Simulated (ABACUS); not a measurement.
# Ti2O (P-3m1) in ABACUS: single point with PBE

Aim: the single point of Ti2O with PBE.

Program: ABACUS 3.10.1. These are calculated values, not measurements. Logs are shortened: lines on timing, memory, paths and dates and some standing lists are left out, and cuts for length are marked.

## (1) The crystal as given

It takes space group P-3m1 (No. 164, trigonal). The conventional cell has a = 2.919 Å, b = 2.919 Å, c = 4.713 Å, α = 90.00°, β = 90.00°, γ = 120.00°. Around Ti (site symmetry 3m) lie 3 O at 2.14 Å. O (site symmetry -3m) has 6 Ti at 2.14 Å as nearest neighbours.

## (2) Single point, PBE

File INPUT:

```
INPUT_PARAMETERS
suffix              Ti2O
calculation         scf
basis_type          lcao
pseudo_dir          ./
orbital_dir         ./
symmetry            1
dft_functional      pbe
ecutwfc             100
pseudo_rcut         10
nspin               1
nbands              19
ks_solver           genelpa
smearing_method     fd
smearing_sigma      0.00367493
scf_thr             1e-07
scf_nmax            100
mixing_type         broyden
mixing_beta         0.7
cal_force           1
cal_stress          1
out_mul             1
```

File STRU:

```
ATOMIC_SPECIES
Ti 47.8670 Ti.upf
O 15.9990 O.upf

NUMERICAL_ORBITAL
Ti_confined-atom_7au_4s3p3d1f.orb
O_confined-atom_6au_3s3p2d1f.orb

LATTICE_CONSTANT
1.8897261246

LATTICE_VECTORS
2.9194000000 0.0000000000 0.0000000000
-1.4597000000 2.5282745638 0.0000000000
0.0000000000 0.0000000000 4.7130000000

ATOMIC_POSITIONS
Direct

Ti
0.0
2
0.3333333333 0.6666666667 0.7212600000 1 1 1
0.6666666667 0.3333333333 0.2787400000 1 1 1

O
0.0
1
0.0000000000 0.0000000000 0.0000000000 1 1 1
```

File KPT:

```
K_POINTS
0
Gamma
10 10 6 0 0 0
```

Potentials or basis: PseudoDojo NC SR 0.4.1 PBE standard, TZDP LCAO (the cutoffs set its grid).

Launch:

```sh
> OMP_NUM_THREADS=1 mpirun -np 4 abacus > log
```

running log:

```text
ABACUS v3.10.1

               Atomic-orbital Based Ab-initio Computation at UStc

 ------------------------------------------------------------------------------------

 READING GENERAL INFORMATION
                           global_out_dir = OUT.Ti2O/
                           global_in_card = INPUT
                               pseudo_dir = ./
[... 8 lines left out ...]

 READING ATOM TYPE 1
                               atom label = Ti
                      L=0, number of zeta = 4
                      L=1, number of zeta = 3
                      L=2, number of zeta = 3
                      L=3, number of zeta = 1
             number of atom for this type = 2

 READING ATOM TYPE 2
                               atom label = O
                      L=0, number of zeta = 3
                      L=1, number of zeta = 3
                      L=2, number of zeta = 2
                      L=3, number of zeta = 1
             number of atom for this type = 1

                        TOTAL ATOM NUMBER = 3
DIRECT COORDINATES
    atom                   x                   y                   z     mag                  vx                  vy                  vz
taud_Ti1            0.3333333333        0.6666666667        0.7212600000  0.0000        0.0000000000        0.0000000000        0.0000000000
taud_Ti2            0.6666666667        0.3333333333        0.2787400000  0.0000        0.0000000000        0.0000000000        0.0000000000
taud_O1            0.0000000000        0.0000000000        0.0000000000  0.0000        0.0000000000        0.0000000000        0.0000000000

                          Volume (Bohr^3) = 234.753
                             Volume (A^3) = 34.7868

 Lattice vectors: (Cartesian coordinate: in unit of a_0)
              +2.9194                  +0                  +0
              -1.4597            +2.52827                  +0
                   +0                  +0              +4.713
 Reciprocal vectors: (Cartesian coordinate: in unit of 2 pi/a_0)
            +0.342536           +0.197763                  -0
                   -0           +0.395527                  -0
                   +0                  -0           +0.212179
 The esolver type has been set to : ksdft_lcao

                PAO radial cut off (Bohr) = 10

 Read in pseudopotential file is Ti.upf
                     pseudopotential type = NC
          exchange-correlation functional = PBE
                 nonlocal core correction = 1
                        valence electrons = 12
                                     lmax = 2
                           number of zeta = 4
                     number of projectors = 6
                           L of projector = 0
[... 5 lines left out ...]
                PAO radial cut off (Bohr) = 10

[... 197 lines left out ...]
   longest nonlocal projector rcut (Bohr) = 1.7
                     search radius (Bohr) = 17.4
              searching radius is (Bohr)) = 17.4
         searching radius unit is (Bohr)) = 1.89
                         PeriodicBoundary = 1
                        Radius(unit:lat0) = 9.21
                                   glayer = [ 5, 5, 3 ]
                             glayer_minus = [ 4, 4, 2 ]

Find the coordinate range of the input atom(unit:lat0).
                                  min_tau = [ -17.5, -10.1, -9.43 ]
                                  max_tau = [ 19, 11.8, 12.8 ]
                                BoxNumber = [ 9, 9, 5 ]

 SETUP EXTENDED REAL SPACE GRID FOR GRID INTEGRATION
                          real space grid = [ 36, 36, 60 ]
                 big cell numbers in grid = [ 9, 9, 20 ]
             meshcell numbers in big cell = [ 4, 4, 3 ]
                        extended fft grid = [ 14, 14, 16 ]
                dimension of extened grid = [ 38, 38, 53 ]
                            UnitCellTotal = 75
              Atom number in sub-FFT-grid = 3
    Local orbitals number in sub-FFT-grid = 99
                                ParaV.nnr = 123492
                                 init_chg = atomic

 LCAO ALGORITHM --------------- ION=   1  ELEC=   1--------------------------------

 Density error is 0.0890844281708
----------------------------------------------------------
     Energy           Rydberg                 eV
----------------------------------------------------------
 E_KohnSham     -270.5738786575      -3681.3464797031
 E_Harris       -273.1126418045      -3715.8881243748
 E_Fermi        1.2281366458         16.7096563053
----------------------------------------------------------
[... 102 lines left out ...]
 Density error is 2.92798950207e-08
----------------------------------------------------------
     Energy           Rydberg                 eV
----------------------------------------------------------
 E_KohnSham     -270.7217384829      -3683.3582158335
 E_KS(sigma->0) -270.7214765920      -3683.3546526245
 E_Harris       -270.7217382671      -3683.3582128976
 E_band         -17.2754848052       -235.0450290633
 E_one_elec     -67.0882947374       -912.7830775317
 E_Hartree      49.2487944834        670.0642246046
 E_xc           -43.5314657928       -592.2759770740
 E_Ewald        -209.3502486542      -2848.3562594143
 E_entropy(-TS) -0.0005237819        -0.0071264181
 E_descf        0.0000000000         0.0000000000
 E_exx          0.0000000000         0.0000000000
 E_Fermi        1.1871329245         16.1517720569
----------------------------------------------------------

 charge density convergence is achieved
 final etot is -3683.3582158 eV
 EFERMI = 16.151772057 eV

 STATE ENERGY(eV) AND OCCUPATIONS    NSPIN == 1
 1/72 kpoint (Cartesian) = 0.0000 0.0000 0.0000 (997 pws)
       1       -40.9934     0.00333333
       2       -40.8115     0.00333333
       3       -17.7381     0.00333333
       4       -16.9608     0.00333333
       5       -16.9608     0.00333333
       6       -16.8507     0.00333333
[... 104 lines left out ...]
       6       -17.1352      0.0100000
[... 11 lines left out ...]
      18        19.1408    1.09035e-28
      19        19.2298    1.83726e-29

[... levels at 66 further k points ...]

 correction force for each atom along direction 1 is 3.48671e-14
 correction force for each atom along direction 2 is 4.98421e-14
 correction force for each atom along direction 3 is -7.40738e-14
------------------------------------------------------------------------------------------
 TOTAL-FORCE (eV/Angstrom)
------------------------------------------------------------------------------------------
                       Ti1         0.0000000000         0.0000000000         1.1192859102
                       Ti2         0.0000000000         0.0000000000        -1.1192859102
                        O1         0.0000000000         0.0000000000         0.0000000000
------------------------------------------------------------------------------------------

----------------------------------------------------------------
 TOTAL-STRESS (KBAR)
----------------------------------------------------------------
        99.5218814505         0.0000000000        -0.0000000000
        -0.0000000000        99.5218814512         0.0000000000
         0.0000000000         0.0000000000       160.6644518849
----------------------------------------------------------------
 TOTAL-PRESSURE: 119.902738 KBAR

 --------------------------------------------
 !FINAL_ETOT_IS -3683.3582158335143504 eV
 --------------------------------------------
```

stdout:

```text
ABACUS v3.10.1

               Atomic-orbital Based Ab-initio Computation at UStc

%%%%%%%%%%%%%%%%%%%%%%%%%%%%%%%%%%%%%%%%%%%%%%%%%%%%%%%%%%%%%%%%%%%%%%%%%%%%%%%%%%%%%%%%%%%%%%%%%%%%%%%%%
 Warning: the number of valence electrons in pseudopotential > 4 for Ti: [Ar] 3d2 4s2
[... 37 lines left out ...]
 TOTAL-STRESS (KBAR)
----------------------------------------------------------------
        99.5218814505         0.0000000000        -0.0000000000
        -0.0000000000        99.5218814512         0.0000000000
         0.0000000000         0.0000000000       160.6644518849
----------------------------------------------------------------
 TOTAL-PRESSURE: 119.902738 KBAR
```

mulliken.txt:

```text
 0
CALCULATE THE MULLIkEN ANALYSIS FOR EACH ATOM
 Total charge:	30
Decomposed Mulliken populations
0                             Zeta of Ti              Spin 1
s                                      0              1.9954
s                                      1              0.6401
s                                      2              0.0044
s                                      3             -0.0038
SUM OVER M+Zeta                                       2.6361
[... 150 lines left out ...]
SUM OVER M+Zeta+L                                     6.5025

Total Charge on atom:                  O              6.5025
```

Run time: 15 s. Hardware: 4 MPI ranks of AMD EPYC 7B13 (Zen 3), shared host; peak memory 0.56 GiB.

What came out:

```yaml
Free_energy: -3683.3582 eV
Pressure: 12.0 GPa
Largest_force: 1.119 eV/Å
Band_gap_on_the_k_mesh: none (metal or under the smearing width)
Mulliken_charges: Ti +0.25; O -0.50 e
```

Forces in eV/Å, atoms in the order of the input:
```
Ti   0.000  0.000  1.119
Ti   0.000  0.000 -1.119
O    0.000  0.000  0.000
```

Levels at points of the mesh, in eV from the Fermi level:
```csv
k point,band 11,band 12,band 13,band 14,band 15,band 16,band 17,band 18,band 19
"(0.00, 0.00, 0.00)",-5.76,-5.76,-3.71,-0.44,0.39,0.46,0.46,0.94,0.94
"(0.50, 0.50, 0.00)",-6.92,-6.29,-2.82,-1.39,-0.48,1.25,1.68,2.99,3.08
"(0.00, 0.00, 0.50)",-5.85,-5.85,-2.02,-1.61,0.11,0.11,1.42,1.98,1.98
"(0.50, 0.50, 0.50)",-6.95,-6.19,-1.60,-1.42,-0.64,-0.41,0.82,2.96,3.08
```

Caveat: the atomic orbitals were generated for these runs and aren't a published set; Mulliken charges move with the basis; the basis of atomic orbitals isn't converged, which shifts pressures, moduli and gaps; semilocal functionals often make such compounds metallic where correlation or magnetic order opens a gap, which also shifts bond lengths; forces of over 1 eV/Å show positions far from the minimum, so gaps and moduli don't describe the material at rest.
